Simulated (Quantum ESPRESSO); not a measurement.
Set up this calculation in Quantum ESPRESSO 7.5, as the native input.

- Task: relaxation of cell and atoms
- Functional: PBEsol
- Potentials or basis: GBRV 1.5 PBEsol
- Cutoff: 871 eV
- Density cutoff: 7007 eV
- k mesh: 7 × 7 × 7
- Occupations: fermi-dirac, width 0.05 eV
- Spin: no spin polarisation
- Target pressure: 5 GPa
- Mixing beta: 0.5
- Most SCF iterations: 120
- SCF threshold: 8e-10 Ry
- Most ionic steps: 40
- Forc conv thr: 0.0004 Ry/bohr
- Etot conv thr: 1e-05 Ry
- Ion dynamics: bfgs
- Cell dynamics: bfgs
- Press conv thr: 0.3 kbar

Crystal: Cu3Pd.

```
CELL_PARAMETERS angstrom
3.69000 0.00000 0.00000
0.00000 3.69000 0.00000
0.00000 0.00000 3.69000
ATOMIC_POSITIONS crystal
Pd 0.00000 0.00000 0.00000
Cu 0.50000 0.50000 0.00000
Cu 0.50000 0.00000 0.50000
Cu 0.00000 0.50000 0.50000
```

The input as run:

pw.in

```
&CONTROL
  calculation = 'vc-relax'
  prefix = 'pwscf'
  outdir = './tmp'
  pseudo_dir = './pseudo'
  tprnfor = .true.
  tstress = .true.
  disk_io = 'low'
  nstep = 40
  forc_conv_thr = 0.0004
  etot_conv_thr = 1d-05
/
&SYSTEM
  ibrav = 0
  nat = 4
  ntyp = 2
  ecutwfc = 64
  ecutrho = 515
  nbnd = 48
  occupations = 'smearing'
  smearing = 'fd'
  degauss = 0.00367493
/
&ELECTRONS
  conv_thr = 8d-10
  electron_maxstep = 120
  mixing_beta = 0.5
/
&IONS
  ion_dynamics = 'bfgs'
/
&CELL
  cell_dynamics = 'bfgs'
  press = 50
  press_conv_thr = 0.3
/
ATOMIC_SPECIES
Pd   106.4200 pd_pbesol_v1.4.uspp.F.UPF
Cu    63.5460 cu_pbesol_v1.2.uspp.F.UPF
CELL_PARAMETERS bohr
   6.9730893999    0.0000000000    0.0000000000
   0.0000000000    6.9730893999    0.0000000000
   0.0000000000    0.0000000000    6.9730893999
ATOMIC_POSITIONS bohr
Pd     0.0000000000    0.0000000000    0.0000000000
Cu     3.4865446999    3.4865446999    0.0000000000
Cu     3.4865446999    0.0000000000    3.4865446999
Cu     0.0000000000    3.4865446999    3.4865446999
K_POINTS automatic
7 7 7 0 0 0
```

Potentials or basis: GBRV 1.5 PBEsol.

Run with:

```console
$ OMP_NUM_THREADS=1 mpirun -n 2 pw.x -nk 2 -in pw.in > pw.out
```

It gave:

```yaml
Relaxed_volume: 11.92 Å³/atom
Relaxed_cell: a = 3.626 Å, b = 3.626 Å, c = 3.626 Å, α = 90.00°, β = 90.00°, γ = 90.00°
Space_group_after_relaxing_to_0.05_Å: Pm-3m (No. 221)
Energy_change_on_relaxing_the_enthalpy_is_what_falls: +0.5 meV/atom
Ionic_steps: 4
Pressure_after_relaxing: 5.1 GPa
Band_gap_on_the_k_mesh: none (metal or under the smearing width)
```

Run time: 2.2 min on 2 MPI ranks on Arm Neoverse V2 (shared host), peak memory 0.4 GiB a rank.
